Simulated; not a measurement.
# LaIrSi3 (LaSi3Ir-type): equation of state

An exercise on one series of results from a longer session: the logs are not shown, and one member is left open.

Method: DFT PBE, scalar-relativistic, plane waves, PAW.

1 further run of the same task is left out (it didn't finish).

**The structure to begin with**

Symmetry: I4mm, No. 107, tetragonal system. Conventional cell: a = 4.300 Å, b = 4.300 Å, c = 9.889 Å, α = 90.00°, β = 90.00°, γ = 90.00°. Around La (site symmetry 4mm) lie 12 Si at 3.16 to 3.38 Å and 5 Ir at 3.41 Å. Around Si (site symmetry 2mm) lie 2 Ir at 2.40 Å and 2 Si at 2.61 Å and 4 La at 3.18 to 3.38 Å. Si (site symmetry 4mm) is surrounded by 1 Ir at 2.39 Å and 4 Si at 2.61 Å and 4 La at 3.16 Å. Ir (site symmetry 4mm) is surrounded by 5 Si at 2.39 to 2.40 Å.

As a file:

```
La Si Ir
1.0
    -2.15008    2.15008    4.94474
     2.15008   -2.15008    4.94474
     2.15008    2.15008   -4.94474
La Si Ir
1 3 1
Direct
  0.99866 0.99866 0.00000
  0.76234 0.26234 0.50000
  0.26234 0.76234 0.50000
  0.41206 0.41206 0.00000
  0.65409 0.65409 0.00000
```

This cell comes from an earlier session at PBE: 18.287 Å³/atom at 0.00 GPa, on a 10×10×10 mesh.

Volume factors to run: 0.980, 1.020, 0.960, 1.040, 1.070, 1.100, 0.945.

Set-up of the first run:

The input, input.yaml:

```yaml
crystal:
  lattice:
    - [-2.135644579, 2.135644579, 4.9115573184]
    - [2.135644579, -2.135644579, 4.9115573184]
    - [2.135644579, 2.135644579, -4.9115573184]
  atoms:
    - { symbol: La, position: [-0.0013369268, -0.0013369268, 0.0] }
    - { symbol: Si, position: [0.7623426178, 0.2623426178, 0.5] }
    - { symbol: Si, position: [0.2623426178, 0.7623426178, 0.5] }
    - { symbol: Si, position: [0.4120598231, 0.4120598231, 0.0] }
    - { symbol: Ir, position: [0.6540918681, 0.6540918681, 0.0] }
basis:
  ecutwfc: 420
  ecutrho_ratio: 4
kpoints:
  mp_grid: { grid: [10, 10, 10] }
hamiltonian:
  xc: pbe
scf:
  occupations: { method: gaussian, width: 0.05 }
output:
  forces: true
  stress: true
  eigenvalues: true
relax:
  f_tol: 0.01
  max_steps: 40
  cell: { stress_tol: 0.1, fix: [volume] }
```

Run with:

```
$ dft run input.yaml --threads 4 --pin off --max-ram 8192MiB --backend cpu --events-out ev --progress --plain --runs-dir out
```

Among the steps run: Volume × 0.980; At 1.020 of the relaxed volume; At 0.960 of the relaxed volume; Volume × 1.040; Scaling the volume by 1.070; Volume × 1.100; Scaling the volume by 0.945.

One of the session's tables, all rows but one given; the rest of the session is left out.

It belongs to the step «The fit». 

| volume (Å³/atom) | energy (meV/atom) | pressure (GPa) |
| --- | --- | --- |
| 17.281 | 23.49 | 7.89 |
| 17.555 | 12.07 | 5.49 |
| 17.921 | 2.91 | 2.60 |
| 18.287 | 0.00 | 0.00 |
| 18.653 | 2.69 | -2.33 |
| 19.018 | ? | ? |
| 19.567 | 30.32 | -7.13 |
| 20.116 | 58.78 | -9.41 |

Q: Estimate the row for volume (Å³/atom) = 19.018 from the others.

Worked estimate for «energy (meV/atom)». A straight line through the neighbours (18.653, 2.69) and (19.567, 30.32) gives 2.69 + (30.32 − 2.69) × (19.018 − 18.653) / (19.567 − 18.653) = 13.72; a parabola fitted to 4 rows on both sides gives 10.66.

The run gave: energy (meV/atom): 10.42; pressure (GPa): -4.41. In «energy (meV/atom)» the line misses by +3.30 and the parabola by +0.24.

Wall-clock times with 5 atoms in the input, where recorded: PBE fixed-volume relaxation (7 runs), 18 to 22 s each; PBE single point, 28 s. They ran on 4 threads of Intel Xeon 6975P-C (Granite Rapids). The times give a sense of scale, and aren't a controlled comparison. The hosts were shared, so the times are rough. The program was a development build.
